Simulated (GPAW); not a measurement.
## TiRu in GPAW: convergence with bands over the usual count

The system is TiRu.

```
Ru Ti
1.0
     3.06700    0.00000    0.00000
     0.00000    3.06700    0.00000
     0.00000    0.00000    3.06700
Ru Ti
1 1
Cartesian
  0.0000 0.0000 0.0000
  1.5335 1.5335 1.5335
```

| Item | Value |
| --- | --- |
| Program | GPAW 26.7.0 |
| Task | convergence study |
| Functional | PBE |
| Potentials or basis | GPAW PAW data sets (gpaw-data 1.2.1) |
| Cutoff | 600 eV |
| Basis | pw |
| k mesh | 9 × 9 × 9 |
| Occupations | fermi-dirac, width 0.05 eV |
| Spin | no spin polarisation |

These are the settings of the first run; the series varies bands over the usual count, with any setting tied to it.

Hardware: 1 thread of Arm Neoverse V2, on a shared host.

| bands over the usual count | energy less the tightest run, at zero smearing (meV/atom) | SCF cycles | CPU time (s) | peak memory (GiB) |
| --- | --- | --- | --- | --- |
| 0.72 | 0.00 | 10 | 13 | 0.15 |
| 0.8 | 0.00 | 10 | 14 | 0.15 |
| 0.9 | 0.00 | 10 | 15 | 0.15 |
| 1 | 0.00 | 10 | 17 | 0.16 |
| 1.3 | 0.00 | 10 | 22 | 0.16 |
| 1.7 | 0.00 | 10 | 27 | 0.17 |
| 2.5 | 0.00 | 10 | 39 | 0.18 |

Against the tightest run, the energy stays within 1 meV/atom from 0.72 on. The tightest run that finished is the yardstick and may itself not be fully converged.
